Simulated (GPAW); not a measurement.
CuO:

```
Cu O
1.0
     1.99097   -2.15355    0.00000
     1.99097    2.15355    0.00000
     0.00000    0.00000    5.15593
Cu O
2 2
Direct
  0.50000 0.00000 0.00000
  0.00000 0.50000 0.50000
  0.50000 0.50000 0.25000
  0.50000 0.50000 0.75000
```

Measurements of this composition are mostly on another form, of space group No. 15.

Base run:

- Program: GPAW 26.7.0
- Functional: PBE
- Potentials or basis: PAW data sets generated in the run's folder for this functional
- Cutoff: 800 eV
- Basis: pw
- k mesh: 8 × 8 × 5
- Occupations: fermi-dirac, width 0.05 eV
- Spin: no spin polarisation

Its results: pressure 3.4 GPa.

Question: The run is repeated on the same cell with these changes: potentials or basis from PAW data sets generated in the run's folder for this functional to SG15 ONCV 1.2; cutoff from 800 eV to 1100 eV; valence electrons from 34 to 50. What comes out?

Answer: Pressure 1.4 GPa.

Caveats: the run has no spin polarisation; with this Cu data set, volumes or pressures lay over 1.5 % or 2 GPa off other programs in two to four cells of ten (some runs).

Run times: of two timed runs behind this (PBE band structure; inputs of 4 atoms), the shorter took 3.5 min of wall time and the longer 7.5 min, on one thread of Arm Neoverse V1. The hosts were shared with other jobs, which can slow a run.
